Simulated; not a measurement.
# NaSbTe2: axial (c/a) deformation path

Theory: DFT LDA, scalar-relativistic, plane waves, PAW. Cutoff 420 eV, Γ-centred 9×9×9 k-points, Gaussian smearing of 0.05 eV. Spin–orbit coupling is left out, which matters for the heavy elements here. No spin polarisation. Energies are free energies at this smearing, counted from the undisturbed cell; pressure is positive in compression.

The starting cell (as given, not relaxed at this level; it stands at -2.3 GPa, and it needn't be the usual structure):

```
CELL_PARAMETERS angstrom
2.20055 1.27049 7.56234
-2.20055 1.27049 7.56234
0.00000 -2.54097 7.56234
ATOMIC_POSITIONS crystal
Na 0.00000 0.00000 0.00000
Sb 0.50000 0.50000 0.50000
Te 0.24406 0.24406 0.24406
Te 0.75594 0.75594 0.75594
```

At fixed volume and fractional coordinates, lengths along (0.000, 0.000, 1.000) are scaled against those across it; ρ is that ratio over its starting value.

| ρ | ΔE (meV/atom) | pressure (GPa) | gap on the mesh (eV) |
| --- | --- | --- | --- |
| 0.850 | 46.5 | -2.5 | 0.13 |
| 0.920 | 13.7 | -2.4 | 0.37 |
| 0.960 | 3.6 | -2.3 | 0.53 |
| 1.000 | 0.0 | -2.3 | 0.66 |
| 1.050 | 4.5 | -2.3 | 0.75 |
| 1.100 | 18.7 | -2.3 | 0.77 |
| 1.200 | 74.3 | -2.4 | 0.46 |

Cost: 7 of the runs behind this (LDA single point; inputs of 4 atoms) took 11 to 12 s of wall time each (median 12 s), on one thread (processor not recorded). The program was a development build.
